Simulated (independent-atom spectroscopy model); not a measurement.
**Data sheet for Rb₂ReF₆ from an independent-atom model**

Density 5.332 g/cm³ (from a cell in the Crystallography Open Database); formula mass 471 g/mol; mass fractions Rb 36.3 %, Re 39.5 %, F 24.2 %.

**Electron-excited X-ray lines.** Line intensities are computed for a thin foil, without absorption or detector efficiency. Only a fixed set of main lines is modelled (Kα, Kβ; from Sc Lℓ, Lη, Lα, Lβ1-4,6,15, Lγ1-3; from Gd Mα and Mβ, which are rough), and Siegbahn partners within 80 eV are merged at their weighted mean. Lines under 0.5 % are left out.

Conditions: 80 keV beam, spectrum up to 20 keV.

```
energy (keV)  assignment  relative intensity
       0.677     F Kα1,2               100.0
       1.482       Rb Lℓ                 2.3
       1.542       Rb Lη                0.87
       1.694    Rb Lα1,2                57.5
       1.752      Rb Lβ1                24.6
       1.823    Rb Lβ3,4                 3.4
       1.837    Re Mα1,2                44.6
       1.901       Re Mβ                13.8
       7.604       Re Lℓ                0.69
       8.646    Re Lα1,2                14.5
       9.845      Re Lβ4                0.87
      10.010      Re Lβ1                 6.0
      10.159      Re Lβ3                 1.1
      10.274   Re Lβ2,15                 2.6
      11.685      Re Lγ1                 1.1
      13.375    Rb Kα1,2                26.4
      14.958    Rb Kβ1,3                 4.1
```

**Photoelectron survey.** Simulated without chemical shifts from Dirac-Slater cross sections, dipole angular factors and TPP-2M paths; analyser transmission is flat. The TPP-2M gap parameter is set to 0, which shortens the paths if the solid is an insulator. Listed are full shells bound by more than 14 eV, with kinetic energy above 150 eV and area above 1 % of the strongest (a doublet is listed only if both partners pass the cuts on binding and kinetic energy, and then whole if its stronger partner passes 1 %); Auger lines and the 2s levels of N, O and F are left out, and shallow levels are bands in real solids.

Conditions: photon energy 1486.7 eV, 54.7° between source and analyser.

| binding energy (eV) | assignment | relative intensity |
| --- | --- | --- |
| 15.3 | Rb 4p3/2 | 4.9 |
| 16.3 | Rb 4p1/2 | 2.6 |
| 30.5 | Rb 4s | 3.0 |
| 34.6 | Re 5p3/2 | 5.1 |
| 40.5 | Re 4f7/2 | 36.1 |
| 42.9 | Re 4f5/2 | 28.4 |
| 45.6 | Re 5p1/2 | 2.3 |
| 83.0 | Re 5s | 2.3 |
| 112.0 | Rb 3d5/2 | 28.2 |
| 113.0 | Rb 3d3/2 | 19.4 |
| 239.1 | Rb 3p3/2 | 42.4 |
| 248.7 | Rb 3p1/2 | 21.8 |
| 260.5 | Re 4d5/2 | 52.2 |
| 273.9 | Re 4d3/2 | 35.7 |
| 326.7 | Rb 3s | 17.9 |
| 446.8 | Re 4p3/2 | 24.5 |
| 518.7 | Re 4p1/2 | 9.2 |
| 625.4 | Re 4s | 7.4 |
| 685.4 | F 1s | 100.0 |

**Core-loss edges.** Calculated core-loss signals from Born partial cross sections, each subshell integrated from its own tabulated edge; fine structure, white lines and giant resonances are missing. Listed are K, p, d and f edges from 35 to 3200 eV; where a pair is split by more than 0.35 of the window only the lower edge is given, and overlap of windows is ignored.

Conditions: 80 keV beam, collection semi-angle 10 mrad, window 100 eV.

| edge (eV) | assignment | relative intensity | cross section (b) |
| --- | --- | --- | --- |
| 40 | Re N6,7 | 57.1 | 100000 |
| 112 | Rb M4,5 | 100.0 | 87500 |
| 239 | Rb M2,3 | 8.3 | 7300 |
| 260 | Re N4,5 | 1.9 | 3370 |
| 447 | Re N3 | 0.56 | 982 |
| 685 | F K | 2.5 | 721 |
| 1804 | Rb L3 | 0.091 | 79.4 |
| 1883 | Re M5 | 0.053 | 93.6 |

**Electron mean free paths.** Computed with TPP-2M (inelastic) and free-atom Dirac partial waves (elastic, transport); the effective attenuation length for overlayers is L = λ(1 − 0.738 ω) with albedo ω = λ/(λ + λ_tr). The TPP-2M gap parameter is set to 0, which shortens the paths if the solid is an insulator. Both formulas are extrapolated above 2 keV.

TPP-2M valence count per formula unit: 51; free-electron plasmon energy 21.9 eV.

```
energy (eV)  inelastic λ (nm)  elastic (nm)  transport (nm)  albedo  attenuation length (nm)
        100             0.498         0.328           0.959   0.342                    0.373
        300             0.835         0.656            2.32   0.265                    0.672
        500              1.17         0.889            3.64   0.243                    0.960
       1150              2.16          1.45            8.92   0.195                     1.85
       1400              2.51          1.64            11.3   0.182                     2.17
       2520              4.01          2.37            24.3   0.141                     3.59
       3000              4.61          2.65            30.8   0.130                     4.17
       8000              10.4          5.15             128   0.075                     9.84
```
